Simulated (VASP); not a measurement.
The system is CdH2O2.

```
CELL_PARAMETERS angstrom
3.51553 0.00000 0.00000
-1.75776 3.04453 0.00000
0.00000 0.00000 4.64298
ATOMIC_POSITIONS crystal
Cd 0.00000 0.00000 0.00000
O 0.33333 0.66667 0.24063
O 0.66667 0.33333 0.75937
H 0.33333 0.66667 0.44904
H 0.66667 0.33333 0.55096
```

The cell comes from a database or a generator and needn't be the stable form of this composition.

```yaml
Program: VASP 6.6.1
Task: single point
Functional: PBE
Potentials_or_basis: VASP PAW PBE potentials, release 64 (Cd, O, H)
Cutoff: 520 eV
k_mesh: 9 × 9 × 6
Occupations: fermi-dirac, width 0.05 eV
Spin: no spin polarisation
```

On this cell: pressure 4.3 GPa; largest force 0.369 eV/Å; band gap on the k mesh 1.75 eV, indirect (least direct gap 2.09 eV).

The same run follows on a disturbed copy (atoms moved at random, drawn with an rms of 0.05 Å):

```
Cd O H
1.0
     3.51553    0.00000    0.00000
    -1.75776    3.04453    0.00000
     0.00000    0.00000    4.64298
Cd O H
1 2 2
Direct
  0.00389 0.99416 0.00173
  0.31340 0.66199 0.24421
  0.66581 0.33121 0.76348
  0.34207 0.67179 0.45186
  0.67736 0.32920 0.55163
```

**Question.** What changes?

**Answer.** The energy moves by +3.3 meV/atom; pressure 3.6 GPa; largest force 0.545 eV/Å; band gap on the k mesh 1.70 eV, indirect (least direct gap 2.01 eV).

Forces in eV/Å, atoms in the order of the input:
```
Cd  -0.336  0.093  0.015
O    0.292 -0.045 -0.228
O    0.096 -0.060 -0.533
H   -0.026 -0.024  0.341
H   -0.025  0.037  0.406
```

Stress tensor (GPa, compression positive):
```
 4.05 -0.42  0.66
-0.42  4.29 -0.14
 0.66 -0.14  2.56
```

Caveats: an odd mesh through Γ misses points on the zone boundary, where band edges often lie.

Of two timed runs behind this (PBE single point; inputs of 5 atoms), the shorter needed 51 s of wall time and the longer 3.4 min, on one MPI rank of Intel Xeon Platinum 8488C (Sapphire Rapids). Launch command: `mpirun -np 1 vasp_std > vasp.out`. The hosts were shared, so the times are rough.
